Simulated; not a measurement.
CsO$_{2}$, DFT, PBEsol, all-electron LAPW, scalar-relativistic, run on 1 thread of Arm Neoverse V1 on a shared host.

The cell comes from COD entry 1537129, which wasn't checked; take it as a given geometry. The listed cell was then made from it by scaling, straining or moving an atom.

Command: `dft run input.yaml --threads 1 --pin off --max-ram 4096MiB --backend cpu --events-out ev --progress --plain --runs-dir out`

```yaml
crystal:
  lattice:
    - [-2.19373, 2.19373, 3.675]
    - [2.19373, -2.19373, 3.675]
    - [2.19373, 2.19373, -3.675]
  atoms:
    - { symbol: Cs, position: [0.0, 0.0, 0.0] }
    - { symbol: O, position: [0.4189, 0.4189, 0.0] }
    - { symbol: O, position: [0.5811, 0.5811, 0.0] }
kpoints:
  mp_grid: { grid: [8, 8, 8] }
  band_path:
    path:
      - [0.0, 0.0, 0.0]
      - [0.0, 0.0, 0.5]
      - [0.25, 0.25, 0.25]
      - [0.0, 0.5, 0.0]
      - [0.0, 0.0, 0.0]
      - [0.5, 0.5, -0.5]
      - [0.3390823511, 0.6609176489, -0.3390823511]
      - [-0.3390823511, 0.3390823511, 0.3390823511]
      - [0.0, 0.0, 0.0]
    npoints: 5
scf:
  occupations: { method: fermi_dirac, width: 0.03 }
hamiltonian:
  xc: pbesol
  pseudopotentials: { kind: all_electron, lapw: { basis_error: 0.0005 } }
output:
  forces: true
  stress: true
  eigenvalues: true
```

**Question.** How large is the problem that the program sets up?

**Answer.** 59 irreducible k-points, 4995 plane waves at Γ, 37 bands.

**Question.** About how long does it take, and how much memory does it use?

**Answer.** 6 min of wall time for 13 SCF iterations, with a peak of 3.4 GiB. Times on shared machines scatter by tens of per cent.
